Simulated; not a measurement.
**Al4C3, one structure, two calculations**

Cell: an entry of the Crystallography Open Database (COD), ions relaxed with PBE at fixed cell.

Space group R-3m:H (No. 166); a = 3.3290, c = 24.9800 Å, γ = 120.00°.

```
site  Wyckoff  site symmetry       x       y       z
 Al1       6c             3m  0.0000  0.0000  0.1299
 Al3       6c             3m  0.0000  0.0000  0.2935
  C5       6c             3m  0.0000  0.0000  0.2168
  C7       3a            -3m  0.0000  0.0000  0.0000
```

One atom of each set is listed; the run and its k-mesh use a cell of 7 atoms with edges of 8.55, 8.55, 8.55 Å.

First run. Method: Kohn–Sham DFT, PBE, plane waves and PAW, scalar-relativistic, 420 eV cutoff, Γ-centred 11×11×11 k-points, Fermi–Dirac smearing 0.01 eV.

| site | V_zz (10²¹ V/m²) | η |
| --- | --- | --- |
| Al1 | 4.74 | 0.00 |
| Al3 | -3.96 | 0.00 |
| C5 | 1.10 | 0.00 |
| C7 | -0.65 | 0.00 |

Second run. The same atoms and settings, except that the functional is r2SCAN and the cutoff is 500 eV.

Task: Given the first result, estimate the second.

Result: 

```csv
site,V_zz,η,change of V_zz
Al1,4.72,0.00,-0.02
Al3,-3.99,0.00,-0.03
C5,1.12,0.00,+0.02
C7,-0.71,0.00,-0.06
```

The largest change of V_zz is on C7, from -0.65 to -0.71. In per cent, |V_zz| changes by 0 to +1 on Al, +2 to +10 on C (all sites that start above 0.5).

For the second run: With these PAW files V_zz is typically within 2 to 3 % of all-electron values, but misses above 10 % occur on Al.

Timing: of two timed runs behind this (inputs of 7 atoms), the shorter took 36 s of wall time and the longer 46 s, on one thread of Arm Neoverse V2. Launch command: `dft run input.yaml --threads 1 --pin off --max-ram 3072MiB --backend cpu --events-out ev --progress --plain --runs-dir out`. The hosts were shared with other jobs. The program was a development build.
